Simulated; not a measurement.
# ZnO: response to strain

ZnO is deformed so: equal xy, yz and zx engineering shear strains of +3 %. What stress and forces result, by LAPW, PAW and all-electron datasets made for the crystal?

Computed with an electronic-structure code (DFT LDA, scalar-relativistic, unless a step's input says otherwise).

## 1. The system as given

It takes space group P6_3mc (No. 186, hexagonal). The conventional cell has a = 3.249 Å, b = 3.249 Å, c = 5.204 Å, α = 90.00°, β = 90.00°, γ = 120.00°. Zn (site symmetry 3m) is surrounded by 4 O at 1.97 to 1.99 Å. O (site symmetry 3m) has 4 Zn at 1.97 to 1.99 Å as nearest neighbours.

Coordinates:

```cif
data_structure
_symmetry_space_group_name_H-M 'P 1'
_symmetry_Int_Tables_number 1
_cell_length_a 3.2494
_cell_length_b 3.2494
_cell_length_c 5.2038
_cell_angle_alpha 90.000
_cell_angle_beta 90.000
_cell_angle_gamma 120.000
_cell_volume 47.58
loop_
_atom_site_label
_atom_site_type_symbol
_atom_site_fract_x
_atom_site_fract_y
_atom_site_fract_z
_atom_site_occupancy
Zn1 Zn 0.33333 0.66667 0.00000 1
Zn2 Zn 0.66667 0.33333 0.50000 1
O1 O 0.33333 0.66667 0.38210 1
O2 O 0.66667 0.33333 0.88210 1
```

Atoms are numbered in the order of the input: Zn1, Zn2, O3, O4.

## 2. The deformed structure

Space group P6_3mc before, P1 after.

## 3. LAPW, all electrons

Contents of input.yaml:

```yaml
crystal:
  lattice:
    - [3.2493987239, 0.0487409809, 0.0487409809]
    - [-1.5824884343, 2.7896913515, 0.0178404372]
    - [0.078057, 0.078057, 5.2038]
  atoms:
    - { symbol: Zn, position: [0.3333333333, 0.6666666667, 0.0] }
    - { symbol: Zn, position: [0.6666666667, 0.3333333333, 0.5] }
    - { symbol: O, position: [0.3333333333, 0.6666666667, 0.3821] }
    - { symbol: O, position: [0.6666666667, 0.3333333333, 0.8821] }
kpoints:
  mp_grid: { grid: [11, 11, 6] }
  band_path:
    path:
      - [0.0, 0.0, 0.0]
      - [0.0, -0.5, 0.0]
      - [0.0, 0.0, 0.5]
      - [0.0, 0.0, 0.0]
      - [-0.5, 0.0, 0.0]
      - [-0.5, 0.5, -0.5]
      - [0.0, 0.0, 0.0]
      - [-0.5, 0.0, -0.5]
      - [-0.5, 0.5, 0.0]
    npoints: 5
scf:
  occupations: { method: fermi_dirac, width: 0.02 }
hamiltonian:
  xc: lda
  pseudopotentials: { kind: all_electron, lapw: { basis_error: 0.0005 } }
output:
  forces: true
  stress: true
  eigenvalues: true
```

Launch:

```
dft run input.yaml --threads 1 --pin off --max-ram 6144MiB --backend cpu --events-out ev --progress --plain --runs-dir out
```

## 4. PAW on the default files

Contents of input.yaml:

```yaml
crystal:
  lattice:
    - [3.2493987239, 0.0487409809, 0.0487409809]
    - [-1.5824884343, 2.7896913515, 0.0178404372]
    - [0.078057, 0.078057, 5.2038]
  atoms:
    - { symbol: Zn, position: [0.3333333333, 0.6666666667, 0.0] }
    - { symbol: Zn, position: [0.6666666667, 0.3333333333, 0.5] }
    - { symbol: O, position: [0.3333333333, 0.6666666667, 0.3821] }
    - { symbol: O, position: [0.6666666667, 0.3333333333, 0.8821] }
kpoints:
  mp_grid: { grid: [11, 11, 6] }
scf:
  occupations: { method: fermi_dirac, width: 0.02 }
hamiltonian:
  xc: lda
  pseudopotentials: { kind: paw }
output:
  forces: true
  stress: true
  eigenvalues: true
  efg: { contact_densities: true }
```

## 5. Datasets made for this crystal

Changes to input.yaml since step 4:

```diff
@@ -16,3 +16,3 @@
   xc: lda
-  pseudopotentials: { kind: paw }
+  pseudopotentials: { kind: all_electron, datasets: crystal }
 output:
```

(Steps that only read results are left out.)

**Question.** What will these runs give? Wanted: pressure; largest shear or deviatoric stress.

The runs gave:

| quantity | value |
| --- | --- |
| pressure | LAPW -6.86, PAW -6.88, crystal datasets -6.86 GPa |
| largest shear or deviatoric stress (LAPW) | 2.56 GPa |

In words: The largest part of the stress beyond the pressure is 2.56 GPa in size, in the xy component; the atoms are carried along and not relaxed. No run of the undeformed cell stands beside it, so the pressure holds what the given cell had before the change. PAW: stress within 0.03 GPa of LAPW, forces within 3 meV/Å. Crystal datasets: stress within 0.01 GPa of LAPW, forces within 1 meV/Å.

Timing: 3 timed runs behind this (inputs of 4 atoms) took 33 s to 11 min of wall time each, on one thread of Arm Neoverse V1. The hosts were shared, and the program was a development build.
